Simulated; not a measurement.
## LiPd: what changed settings do

The reference input for the program (plane-wave DFT with PAW):

```yaml
crystal:
  lattice:
    - [2.7669990074, 0.0, 0.0]
    - [-1.3834995037, 2.3962914327, 0.0]
    - [0.0, 0.0, 4.149]
  atoms:
    - { symbol: Li, position: [0.6666666667, 0.3333333333, 0.0] }
    - { symbol: Pd, position: [0.0, 0.0, 0.5] }
basis:
  ecutwfc: 420
kpoints:
  mp_grid: { grid: [6, 6, 4] }
hamiltonian:
  xc: pbe
scf:
  occupations: { method: gaussian, width: 0.1 }
output:
  forces: true
  stress: true
  eigenvalues: true
```

Command:

```bash
dft run input.yaml --threads 1 --pin off --max-ram 1331MiB --backend cpu --events-out ev --progress --plain --runs-dir out
```

The run converges in 6 SCF iterations on 21 irreducible k-points: pressure 1.79 GPa, no gap.

The inputs are trials, many of them unsound on purpose. Their numbers show the effect of the settings and aren't properties of the material. Each trial's input is given as a difference from the reference's; energies are extrapolated to zero smearing where there is one, and pressure is positive in compression. Charged cells sit in a uniform background, and their pressures hang on that convention.

Trial 1 (strained):

```diff
 crystal:
   lattice:
-    - [2.7669990074, 0.0, 0.0]
-    - [-1.3834995037, 2.3962914327, 0.0]
-    - [0.0, 0.0, 4.149]
+    - [2.7325617903, -0.0038223564, 0.00448405]
+    - [-1.3695911529, 2.3309004211, -0.0058126784]
+    - [0.0067236466, -0.0061823203, 4.1485493565]
 basis:
-  ecutwfc: 420
+  ecutwfc: "10 Ha"
+  xc_grid: 4
 hamiltonian:
-  xc: pbe
+  xc: blyp
+  dispersion: d4
 scf:
-  occupations: { method: gaussian, width: 0.1 }
+  occupations: { method: fermi_dirac, width: 0.013 }
```

What does the program give?

The run converges in 6 SCF iterations on 76 irreducible k-points: pressure 6.57 GPa, largest force 0.030 eV/Å, no gap. It warns that the cutoff lies under the recommended one, 420 eV for these potentials. Forces of BLYP on these PAW sets can be off by 10 %.

Trial 2:

```diff
 crystal:
   atoms:
-    - { symbol: Pd, position: [0.0, 0.0, 0.5] }
+    - { symbol: Pd, position: [0.0, 0.0, 0.5], spin: 5.0 }
 scf:
-  occupations: { method: gaussian, width: 0.1 }
+  occupations: { method: tetrahedron_uncorrected }
+  lower_state_search: "off"
 output:
+  populations: true
+magnetization:
+  spin_polarized: true
+  magnetic_field: [0, 0, 10]
```

How does this run end?

The program refuses the input:

```text
Error: inconsistent input (magnetization.magnetic_field, magnetization.spin_polarized): is a list, and a spin_polarized run has one axis for its moments and the field — type the one component along it in T, or set noncollinear: true in place of spin_polarized: true
```

Next try, with these keys changed back:

```diff
 crystal:
   atoms:
-    - { symbol: Pd, position: [0.0, 0.0, 0.5], spin: 5.0 }
+    - { symbol: Pd, position: [0.0, 0.0, 0.5] }
 scf:
-  lower_state_search: "off"
 output:
-  populations: true
-magnetization:
-  spin_polarized: true
-  magnetic_field: [0, 0, 10]
```

The run converges in 6 SCF iterations on 21 irreducible k-points: energy 115 meV per atom above the reference, pressure 3.50 GPa, no gap. It warns that the printed bands weren't solved further after the SCF.

Trial 3:

```diff
 kpoints:
-  mp_grid: { grid: [6, 6, 4] }
+  mp_grid: { kspacing: 1.4 }
+  band_path: { path: [[0, 0, 0], [0.5, 0, 0], [0.5, 0.5, 0.5]], npoints: 8 }
 scf:
+  self_checks: high
```

What does the program give?

The run converges in 15 SCF iterations on 4 irreducible k-points: energy 1.09 eV per atom above the reference, pressure 23.57 GPa, no gap.

Trial 4:

```diff
 basis:
-  ecutwfc: 420
+  ecutwfc: 610
```

What does the program give?

The run converges in 6 SCF iterations on 21 irreducible k-points: energy 1.37 meV per atom below the reference, pressure 1.78 GPa, no gap.

Trial 5:

```diff
+total_charge: 21
 basis:
-  ecutwfc: 420
+  ecutwfc: "35 Ry"
 kpoints:
-  mp_grid: { grid: [6, 6, 4] }
+  mp_grid: { kspacing: 0.99 }
+  band_path: { path: [[0, 0, 0], [0.5, 0, 0], [0.5, 0.5, 0.5]], npoints: 8 }
 hamiltonian:
-  xc: pbe
+  xc: pbesol
 scf:
+  eigensolver: { mixed_precision: false }
+  max_iter: 30
+  convergence: { dr2_threshold: "1e-10 eV" }
```

What does the program give?

The program refuses the input:

```text
Error: inconsistent input (total_charge): 21 leaves 0.000 electrons of the 21 valence electrons — a charged cell must keep at least one electron
```

Next try, with these keys changed back:

```diff
-total_charge: 21
```

The run converges in 12 SCF iterations on 6 irreducible k-points: pressure 3.78 GPa, no gap.